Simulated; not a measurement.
SrZrS3 (Pnma) from a database of computed structures at its r2SCAN geometry, run at 2 levels of theory. (Simulation; no magnetic order is allowed.)

The PBE+SOC input:
```yaml
crystal:
  lattice:
    - [8.6241082666, 0.0, 0.0]
    - [0.0, 3.8375200049, 0.0]
    - [0.0, 0.0, 13.9661921826]
  atoms:
    - { symbol: Sr, position: [0.0636722511, 0.25, 0.18018142] }
    - { symbol: Sr, position: [0.9363277489, 0.75, 0.81981858] }
    - { symbol: Sr, position: [0.5636722511, 0.25, 0.31981858] }
    - { symbol: Sr, position: [0.4363277489, 0.75, 0.68018142] }
    - { symbol: Zr, position: [0.6730956367, 0.75, 0.0560963552] }
    - { symbol: Zr, position: [0.1730956367, 0.75, 0.4439036448] }
    - { symbol: Zr, position: [0.8269043633, 0.25, 0.5560963552] }
    - { symbol: Zr, position: [0.3269043633, 0.25, 0.9439036448] }
    - { symbol: S, position: [0.6635515867, 0.75, 0.4847113767] }
    - { symbol: S, position: [0.2076521853, 0.25, 0.7845606855] }
    - { symbol: S, position: [0.4867905915, 0.25, 0.1054552222] }
    - { symbol: S, position: [0.9867905915, 0.25, 0.3945447778] }
    - { symbol: S, position: [0.3364484133, 0.25, 0.5152886233] }
    - { symbol: S, position: [0.0132094085, 0.75, 0.6054552222] }
    - { symbol: S, position: [0.1635515867, 0.75, 0.0152886233] }
    - { symbol: S, position: [0.7076521853, 0.25, 0.7154393145] }
    - { symbol: S, position: [0.2923478147, 0.75, 0.2845606855] }
    - { symbol: S, position: [0.7923478147, 0.75, 0.2154393145] }
    - { symbol: S, position: [0.8364484133, 0.25, 0.9847113767] }
    - { symbol: S, position: [0.5132094085, 0.75, 0.8945447778] }
kpoints:
  mp_grid: { grid: [4, 6, 2] }
  band_path:
    path:
      - [0.0, 0.0, 0.0]
      - [0.5, 0.0, 0.0]
      - [0.5, 0.5, 0.0]
      - [0.0, 0.5, 0.0]
      - [0.0, 0.0, 0.5]
      - [0.5, 0.0, 0.5]
      - [0.5, 0.5, 0.5]
      - [0.0, 0.5, 0.5]
    npoints: 1
hamiltonian:
  xc: pbe
scf:
  occupations: { method: fermi_dirac, width: 0.02 }
  n_extra_bands: 18
magnetization:
  noncollinear: true
  spin_orbit: true
output:
  forces: true
  stress: true
  eigenvalues: true
  write_density: true
  write_potential: true
  elf: true
  volumetric_format: npy
```

Main results, then, where recorded, the levels near the gap in eV from the Fermi energy (columns number the bands from 0), one row a point of the path (Γ, X, S, Y, Z, U, R, T):
```
Crystal: 20 atoms, lattice volume = 462.214 Å³
Symmetry: 8 space group operations + 8 with time reversal
Magnetic group: BNS 62.442 (UNI 540)
```
```
Basis set: ecut = 420 eV, 9079 PW (Γ)
k-points: 24 of 48
SCF 1 converged in 10 iterations: F = -41779.225124 eV  dr2 = 1.61e-8
Free energy (F): -41779.225124 eV
Fermi energy:    8.142116 eV
--- Forces (eV/Å), atoms counted from 1 ---
  atom   1  Sr    -0.00877      0.00000      0.00270
  atom   2  Sr      0.00877      0.00000    -0.00270
  atom   3  Sr    -0.00877      0.00000    -0.00270
  atom   4  Sr      0.00877      0.00000      0.00270
  atom   5  Zr    -0.02860      0.00000    -0.02392
  atom   6  Zr    -0.02860      0.00000      0.02392
  atom   7  Zr      0.02860      0.00000    -0.02392
  atom   8  Zr      0.02860      0.00000      0.02392
  atom   9  S     -0.03943      0.00000    -0.03838
  atom  10  S     -0.02404      0.00000    -0.06975
  atom  11  S     -0.02272      0.00000      0.04030
  atom  12  S     -0.02272      0.00000    -0.04030
  atom  13  S       0.03943      0.00000      0.03838
  atom  14  S       0.02272      0.00000      0.04030
  atom  15  S     -0.03943      0.00000      0.03838
  atom  16  S     -0.02404      0.00000      0.06975
  atom  17  S       0.02404      0.00000    -0.06975
  atom  18  S       0.02404      0.00000      0.06975
  atom  19  S       0.03943      0.00000    -0.03838
  atom  20  S       0.02272      0.00000    -0.04030
--- Stress (GPa, compression-positive) ---
        0.371931       0.000000       0.000000
        0.000000       0.303554       0.000000
        0.000000       0.000000       0.574591
  P = ⅓ Tr σ = 0.4167 GPa (4.167 kbar)
```

PBE+SOC gives a direct gap of 0.59 eV at Γ.

Problem. Another run on the same cell gave
```
Basis set: ecut = 500 eV, 11649 PW (Γ)
k-points: 24 of 48
SCF 1 converged in 7 iterations: F = -41912.284016 eV  dr2 = 4.53e-8
Free energy (F): -41912.284016 eV
Fermi energy:    7.651951 eV
--- Forces (eV/Å), atoms counted from 1 ---
  atom   1  Sr      0.00036      0.00000    -0.00290
  atom   2  Sr    -0.00036      0.00000      0.00290
  atom   3  Sr      0.00036      0.00000      0.00290
  atom   4  Sr    -0.00036      0.00000    -0.00290
  atom   5  Zr      0.00342      0.00000    -0.00234
  atom   6  Zr      0.00342      0.00000      0.00234
  atom   7  Zr    -0.00342      0.00000    -0.00234
  atom   8  Zr    -0.00342      0.00000      0.00234
  atom   9  S     -0.00036      0.00000    -0.00145
  atom  10  S       0.00075      0.00000    -0.00185
  atom  11  S     -0.00067      0.00000      0.00094
  atom  12  S     -0.00067      0.00000    -0.00094
  atom  13  S       0.00036      0.00000      0.00145
  atom  14  S       0.00067      0.00000      0.00094
  atom  15  S     -0.00036      0.00000      0.00145
  atom  16  S       0.00075      0.00000      0.00185
  atom  17  S     -0.00075      0.00000    -0.00185
  atom  18  S     -0.00075      0.00000      0.00185
  atom  19  S       0.00036      0.00000    -0.00145
  atom  20  S       0.00067      0.00000    -0.00094
--- Stress (GPa, compression-positive) ---
       -0.002815       0.000000       0.000000
        0.000000       0.000255       0.000000
        0.000000       0.000000      -0.001065
  P = ⅓ Tr σ = -0.0012 GPa (-0.012 kbar)
```
```tsv
band_75	band_76	band_77	band_78	band_79	band_80	band_81	band_82
-0.798	-0.449	-0.420	-0.200	0.000	0.906	1.193	1.779
-0.882	-0.783	-0.783	-0.741	-0.741	1.385	1.385	1.497
-1.577	-1.285	-1.285	-1.285	-1.285	2.037	2.037	2.037
-1.298	-1.185	-1.185	-1.134	-1.134	1.789	1.789	2.038
-0.839	-0.583	-0.583	-0.105	-0.105	1.034	1.034	1.810
-0.974	-0.791	-0.791	-0.589	-0.589	1.425	1.425	1.463
-1.519	-1.124	-1.124	-1.124	-1.124	2.006	2.006	2.006
-1.409	-1.236	-1.236	-1.049	-1.049	1.870	1.870	1.902
```
Which level of theory and mesh gave it?

Solution. It is r2SCAN, on 4×6×2; the blocks that differ from the first input, but for the band path:
```yaml
hamiltonian:
  xc: r2scan
scf:
  occupations: { method: fixed }
  n_extra_bands: 9
```
(magnetization left out)
The r2SCAN gap is direct at Γ: 0.91 eV. The mean stress is close to zero (0.00 GPa).

Totals of different functionals, or with and without spin-orbit coupling, can't be compared.

Only the levels marked +SOC include spin-orbit coupling.

Timing: 5 timed runs behind this (inputs of 20 atoms) took 8.9 to 32 s of wall time each (median 14 s), on one NVIDIA H100 GPU, with 2 threads of AMD EPYC 7R13 (Zen 3). Among them: r2SCAN single point, 8.9 s; PBE band structure, 13 s; PBE relaxation, 26 s; r2SCAN relaxation, 32 s. This isn't a like-for-like benchmark. The hosts were shared, so the times are rough. The program was a development build.
